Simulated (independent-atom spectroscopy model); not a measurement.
**BeSO₄: electron backscattering and penetration**

Material: BeSO₄, density 2.509 g/cm³ (from a cell in the Crystallography Open Database). Monte Carlo simulation with 6000 electron tracks, free-atom Dirac elastic cross sections and the Joy-Luo stopping power; no straggling, secondaries or channelling.

Beam tilt 0° from the normal.

| beam (keV) | backscatter coefficient | mean exit energy / beam energy | depth holding 99 % of tracks (nm) | median deposition depth (nm) | radius holding 90 % of exits (nm) |
| --- | --- | --- | --- | --- | --- |
| 10 | 0.11 | 0.60 | 1000 | 420 | 630 |
| 15 | 0.11 | 0.57 | 2100 | 840 | 1300 |
| 30 | 0.10 | 0.58 | 7000 | 2900 | 4400 |

Run: 1.4 s of CPU time on 1 thread of Intel(R) Xeon(R) Processor @ 2.60GHz (shared host), peak memory 0.87 GiB.
